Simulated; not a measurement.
A 6-atom cell of PbIF from a published structure at its r2SCAN+rVV10 geometry, run in a plane-wave code at 4 levels of theory. Computed at 0 K without zero-point motion; no magnetic order is allowed.

The PBE+SOC input:
```yaml
crystal:
  lattice:
    - [4.21131562, 0.0, 0.0]
    - [0.0, 4.21131562, 0.0]
    - [0.0, 0.0, 8.8929508468]
  atoms:
    - { symbol: Pb, position: [0.5, 0.0, 0.1608469556] }
    - { symbol: Pb, position: [0.0, 0.5, 0.8391530444] }
    - { symbol: I, position: [0.5, 0.0, 0.6652892864] }
    - { symbol: I, position: [0.0, 0.5, 0.3347107136] }
    - { symbol: F, position: [0.0, 0.0, 0.0] }
    - { symbol: F, position: [0.5, 0.5, 0.0] }
kpoints:
  mp_grid: { grid: [6, 6, 4] }
  band_path:
    path:
      - [0.0, 0.0, 0.0]
      - [0.0, 0.5, 0.0]
      - [0.5, 0.5, 0.0]
      - [0.0, 0.0, 0.5]
      - [0.0, 0.5, 0.5]
      - [0.5, 0.5, 0.5]
    npoints: 1
hamiltonian:
  xc: pbe
scf:
  occupations: { method: fixed }
  n_extra_bands: 10
magnetization:
  noncollinear: true
  spin_orbit: true
output:
  forces: true
  stress: true
  eigenvalues: true
```

Main results, then, where recorded, the levels near the gap in eV from the Fermi energy (columns number the bands from 0), one row a point of the path (Γ, X, M, Z, R, A):
```
Crystal: 6 atoms, lattice volume = 157.718 Å³
Symmetry: 16 space group operations + 16 with time reversal
Magnetic group: BNS 129.412 (UNI 1072)
```
```
Basis set: ecut = 420 eV, 3065 PW (Γ)
Bands: 86, of which v1, the nominal top of the filled ones, is band 76 counted from 1 (75 counted from 0)
k-points: 30 of 144
Free energy (F): -40541.626460 eV
Fermi energy:    7.058781 eV
--- Forces (eV/Å), atoms counted from 1 ---
  atom   1  Pb      0.00000      0.00000      0.26027
  atom   2  Pb      0.00000      0.00000    -0.26027
  atom   3  I       0.00000      0.00000    -0.07810
  atom   4  I       0.00000      0.00000      0.07810
  atom   5  F       0.00000      0.00000      0.00000
  atom   6  F       0.00000      0.00000      0.00000
--- Stress (GPa, compression-positive) ---
        2.246899       0.000000       0.000000
        0.000000       2.246899       0.000000
        0.000000       0.000000       2.684933
  P = ⅓ Tr σ = 2.3929 GPa (23.929 kbar)
```
```tsv
band_70	band_71	band_72	band_73	band_74	band_75	band_76	band_77	band_78	band_79	band_80	band_81
-0.916	-0.916	-0.609	-0.609	-0.266	-0.266	1.785	1.785	2.697	2.697	4.646	4.646
-0.908	-0.908	-0.386	-0.386	-0.386	-0.386	2.746	2.746	2.746	2.746	4.139	4.139
-2.062	-2.062	-1.007	-1.007	-1.007	-1.007	2.436	2.436	2.436	2.436	3.776	3.776
-1.044	-1.044	-0.461	-0.461	0.000	0.000	1.455	1.455	2.626	2.626	4.490	4.490
-0.968	-0.968	-0.424	-0.424	-0.424	-0.424	2.733	2.733	2.733	2.733	4.112	4.112
-2.457	-2.457	-1.112	-1.112	-1.112	-1.112	2.795	2.795	2.795	2.795	4.015	4.015
```

PBE+SOC gives a direct gap of 1.46 eV at Z.

**Question.** Another run on the same cell gave
```
Basis set: ecut = 500 eV, 4017 PW (Γ)
Bands: 43, of which v1, the nominal top of the filled ones, is band 38 counted from 1 (37 counted from 0)
k-points: 12 of 32
hybrid outer 1: dexx = +1.049e-3 eV, tail = 1.26e-6 eV
hybrid outer 2: dexx = +1.033e-8 eV, tail = 2.78e-9 eV, Δε = 4.69e-4 eV, ΔF = 1.32e-3 eV/Å
Free energy (F): -40519.058378 eV
Fermi energy:    6.332238 eV
--- Forces (eV/Å), atoms counted from 1 ---
  atom   1  Pb      0.00000      0.00000      0.01868
  atom   2  Pb      0.00000      0.00000    -0.01868
  atom   3  I       0.00000      0.00000      0.01797
  atom   4  I       0.00000      0.00000    -0.01797
  atom   5  F       0.00000      0.00000      0.00000
  atom   6  F       0.00000      0.00000      0.00000
--- Stress (GPa, compression-positive) ---
        0.856699       0.000000       0.000000
        0.000000       0.856699       0.000000
        0.000000       0.000000       0.837709
  P = ⅓ Tr σ = 0.8504 GPa (8.504 kbar)
```
```tsv
band_35	band_36	band_37	band_38	band_39	band_40
-0.848	-0.848	-0.307	3.111	4.442	6.269
-0.622	-0.472	-0.472	4.570	4.570	5.171
-2.036	-0.997	-0.997	3.873	3.873	4.859
-0.699	-0.699	0.000	2.703	4.404	6.024
-0.757	-0.474	-0.474	4.546	4.546	5.184
-2.559	-1.082	-1.082	4.689	4.689	4.707
```
Which level of theory and mesh gave it?

**Answer.** It is r2SCANh, judged by the exchange loop and the size of the gap (a near hybrid could fit too), on 4×4×2; the blocks that differ from the first input, but for the band path:
```yaml
kpoints:
  mp_grid: { grid: [4, 4, 2] }
hamiltonian:
  xc: r2scanh
scf:
  occupations: { method: fixed }
  n_extra_bands: 5
```
(magnetization left out)
r2SCANh gives a direct gap of 2.70 eV at Z. The mean pressure is +0.9 GPa (compression positive), so r2SCANh would enlarge the cell's volume. (The program warns that its thresholds are loose for a hybrid's stress.)

HSE06. Against the first input these blocks differ (the band path and keys that only write files left aside):
```yaml
kpoints:
  mp_grid: { grid: [4, 4, 2] }
hamiltonian:
  xc: hse06
scf:
  occupations: { method: fixed }
  n_extra_bands: 5
```
(magnetization left out)

```
Basis set: ecut = 420 eV, 3065 PW (Γ)
Bands: 43, of which v1, the nominal top of the filled ones, is band 38 counted from 1 (37 counted from 0)
k-points: 12 of 32
Exchange kernel: α = 0.2500, screened, ω = 0.2079 Å⁻¹, Wigner–Seitz truncation, v(0) = 1039.8358 eV·Å³, q-mesh 4×4×2
hybrid outer 1: dexx = +2.074e-2 eV, tail = 6.22e-5 eV
hybrid outer 2: dexx = +8.261e-7 eV, tail = 2.26e-8 eV, Δε = 3.23e-3 eV, ΔF = 6.63e-3 eV/Å
Free energy (F): -40474.868088 eV
Fermi energy:    6.354530 eV
--- Forces (eV/Å), atoms counted from 1 ---
  atom   1  Pb      0.00000      0.00000      0.12636
  atom   2  Pb      0.00000      0.00000    -0.12636
  atom   3  I       0.00000      0.00000      0.00371
  atom   4  I       0.00000      0.00000    -0.00371
  atom   5  F       0.00000      0.00000      0.00000
  atom   6  F       0.00000      0.00000      0.00000
--- Stress (GPa, compression-positive) ---
        1.266045       0.000000       0.000000
        0.000000       1.266045       0.000000
        0.000000       0.000000       1.553010
  P = ⅓ Tr σ = 1.3617 GPa (13.617 kbar)
```
```tsv
band_35	band_36	band_37	band_38	band_39	band_40
-0.864	-0.864	-0.311	3.028	4.351	6.199
-0.633	-0.477	-0.477	4.423	4.423	5.088
-2.112	-1.031	-1.031	3.760	3.760	4.794
-0.715	-0.715	0.000	2.618	4.298	5.952
-0.775	-0.479	-0.479	4.396	4.396	5.101
-2.633	-1.114	-1.114	4.591	4.591	4.646
```

With HSE06 the gap is 2.62 eV and direct, at Z. With the atoms held, the mean pressure is +1.4 GPa (compression positive). (The program warns that its thresholds are loose for a hybrid's stress.)

PBE0. Against the first input these blocks differ (the band path and keys that only write files left aside):
```yaml
kpoints:
  mp_grid: { grid: [4, 4, 2] }
hamiltonian:
  xc: pbe0
scf:
  occupations: { method: fixed }
  n_extra_bands: 5
```
(magnetization left out)

```
Basis set: ecut = 420 eV, 3065 PW (Γ)
Bands: 43, of which v1, the nominal top of the filled ones, is band 38 counted from 1 (37 counted from 0)
k-points: 12 of 32
Exchange kernel: α = 0.2500, full range, Wigner–Seitz truncation, v(0) = 10080.6976 eV·Å³, q-mesh 4×4×2
hybrid outer 1: dexx = +3.001e-2 eV, tail = 8.21e-5 eV
hybrid outer 2: dexx = +1.411e-6 eV, tail = 3.44e-8 eV, Δε = 3.00e-3 eV, ΔF = 1.07e-2 eV/Å
hybrid outer 3: dexx = +8.224e-10 eV, tail = 5.53e-10 eV, Δε = 6.23e-5 eV, ΔF = 3.78e-4 eV/Å
Free energy (F): -40467.254889 eV
Fermi energy:    6.007273 eV
--- Forces (eV/Å), atoms counted from 1 ---
  atom   1  Pb      0.00000      0.00000      0.11153
  atom   2  Pb      0.00000      0.00000    -0.11153
  atom   3  I       0.00000      0.00000      0.00057
  atom   4  I       0.00000      0.00000    -0.00057
  atom   5  F       0.00000      0.00000      0.00000
  atom   6  F       0.00000      0.00000      0.00000
--- Stress (GPa, compression-positive) ---
        1.206939       0.000000       0.000000
        0.000000       1.206939       0.000000
        0.000000       0.000000       1.445649
  P = ⅓ Tr σ = 1.2865 GPa (12.865 kbar)
```
```tsv
band_35	band_36	band_37	band_38	band_39	band_40
-0.885	-0.885	-0.325	3.701	5.038	6.911
-0.640	-0.486	-0.486	5.105	5.105	5.780
-2.155	-1.054	-1.054	4.437	4.437	5.491
-0.733	-0.733	0.000	3.283	4.975	6.655
-0.789	-0.488	-0.488	5.077	5.077	5.794
-2.688	-1.141	-1.141	5.289	5.289	5.340
```

The PBE0 gap is direct at Z: 3.28 eV. With the atoms held, the mean pressure is +1.3 GPa (compression positive). (The program warns that its thresholds are loose for a hybrid's stress.)

Small level splittings and stresses of the hybrids carry the error of their coarser meshes.

Totals of different functionals, or with and without spin-orbit coupling, can't be compared.

Only the levels marked +SOC include spin-orbit coupling.

The meshes of the hybrids are coarse, so their gaps aren't converged to the digits shown.

Cost: 7 timed runs behind this (inputs of 6 atoms) needed 12 to 99 s of wall time each (median 56 s), on 2 threads of AMD EPYC 7R13 (Zen 3), plus one NVIDIA H100 GPU for 4 of the runs. For example: PBE band structure, 12 s on 2 threads; PBE0 single point, 56 s on one NVIDIA H100 GPU, with 2 threads; HSE06 single point, 62 s on one NVIDIA H100 GPU, with 2 threads; r2SCANh single point, 74 s on one NVIDIA H100 GPU, with 2 threads; r2SCAN+rVV10 relaxation, 99 s on 2 threads. Launch command of the longest: `dft run input.yaml --threads 2 --pin off --max-ram 29491MiB --backend cpu --events-out ev --progress --plain --runs-dir out`. This isn't a like-for-like benchmark. The hosts were shared, so the times are rough. The program was a development build.
